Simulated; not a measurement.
# In2Ni3S2 (R-3m): electronic heat capacity and spin susceptibility from the density of states

All numbers below come from DFT PBE, scalar-relativistic, plane waves, PAW.

Cutoff 420 eV; k points 12×12×12 on the computed 7-atom cell (Γ-centred); Gaussian smearing, width 0.10 eV; no spin polarisation.

Relaxed cell: R-3m, a = 5.437 Å, b = 5.437 Å, c = 13.645 Å, α = 90.00°, β = 90.00°, γ = 120.00°, 7 atoms in the primitive cell. Whether it is the stable form of this composition wasn't checked.

The density of states at the Fermi level is 3.566 states/eV in the cell of 7 atoms (1 formula unit; both spins, tetrahedra on a 18×18×18 mesh).

Task: What Sommerfeld coefficient and Pauli susceptibility does this give?

Result: Per formula unit N(E_F) = 3.566 states/eV. γ = (π²/3) k_B² N(E_F) N_A = 2.357 mJ/(mol K²) per state/eV, so γ = 8.4 mJ/(mol K²), a mole of formula units. χ_P = μ_B² N(E_F) N_A = 3.23×10⁻⁵ emu/mol per state/eV gives 11.5×10⁻⁵ emu/mol. This is the bare band result: a measured γ of the same phase is as a rule larger by a factor 1 + λ from phonons and spin fluctuations, the spin part of χ is larger by the Stoner factor, and a measured χ also holds orbital and core terms. N(E_F) at one energy is sensitive to the mesh where the density of states has sharp peaks.

A ferromagnetic start lost its moments in a first run, so spin was left out; other magnetic orders weren't tried.

Cost: 1 run of about 7 core-minutes, on Arm Neoverse V1 (shared hosts).